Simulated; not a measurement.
The system is Ga2AsP.

```
As Ga P
1.0
     1.96511    1.13456    6.41726
    -1.96511    1.13456    6.41726
     0.00000   -2.26911    6.41726
As Ga P
1 2 1
Cartesian
  0.0000 0.0000 16.8466
  0.0000 0.0000 9.5779
  0.0000 0.0000 0.0471
  0.0000 0.0000 7.2190
```

The cell comes from a database or a generator and needn't be the stable form of this composition.

Base run:

* Program: an electronic-structure code
* Functional: LDA
* Potentials or basis: built-in PAW
* Cutoff: 420 eV
* Density cutoff: 1680 eV
* k mesh: 8 × 8 × 8
* Occupations: fermi-dirac, width 0.05 eV
* Spin: no spin polarisation

Its results: band gap on the k mesh 0.80 eV, direct; pressure -2.5 GPa; largest force 0.009 eV/Å.

Problem. The run is repeated on the same cell with these changes: functional from LDA to PBEsol; occupations from fermi-dirac, width 0.05 eV to gaussian, width 0.1 eV. What comes out?

Solution. Band gap on the k mesh 0.93 eV, direct; pressure -0.4 GPa; largest force 0.023 eV/Å.

Caveats: the PAW data sets come from PBE, with cores solved anew for the run's functional, which leaves a small shift of forces and pressure.

Not every run made on this cell is shown here.

Wall time of the runs with 4 atoms in the input: PBEsol single point, 3.6 s on 2 threads of Intel Xeon 6975P-C (Granite Rapids); LDA band structure, 28 s on one thread of Intel Xeon at 2.3 GHz. Each time covers all that its run computed. The hosts were shared, and the program was a development build.
